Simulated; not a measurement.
**PdPt: the effect of functional**

PdPt:

```xyz
2
Lattice="1.3741 0.7933 4.5298 -1.3741 0.7933 4.5298 0.0000 -1.5867 4.5298" Properties=species:S:1:pos:R:3 pbc="T T T"
Pt    0.0000    0.0000    6.7946
Pd    0.0000    0.0000    0.0000
```

The cell comes from a database or a generator and needn't be the stable form of this composition.

The cell isn't the ideal one: volume scaled by 0.98.

Alike in all runs:

| Quantity | Value |
| --- | --- |
| Program | unnamed code |
| Task | single point |
| Potentials or basis | built-in PAW |
| k mesh | 11 × 11 × 11 |
| Occupations | fermi-dirac, width 0.05 eV |
| Spin | no spin polarisation |

| functional | cutoff | pressure (GPa) |
| --- | --- | --- |
| LDA | 420 eV (not typed: the program's choice for these potentials) | -6.8 |
| PBEsol | 420 eV (not typed: the program's choice for these potentials) | -1.2 |
| r2SCAN | 500 eV (not typed: the program's choice for these potentials) | ? |

What does the run with functional r2SCAN give?

Pressure 3.9 GPa.

Caveats: the PAW data sets come from PBE, with cores solved anew for the run's functional, which leaves a small shift of forces and pressure.

Wall-clock times with 2 atoms in the input: LDA single point, 3.7 s; PBEsol single point, 4.3 s; r2SCAN single point, 10 s. They ran on one thread of Intel Xeon at 2.3 GHz. This isn't a like-for-like benchmark. The hosts were shared with other jobs. The program was a development build.
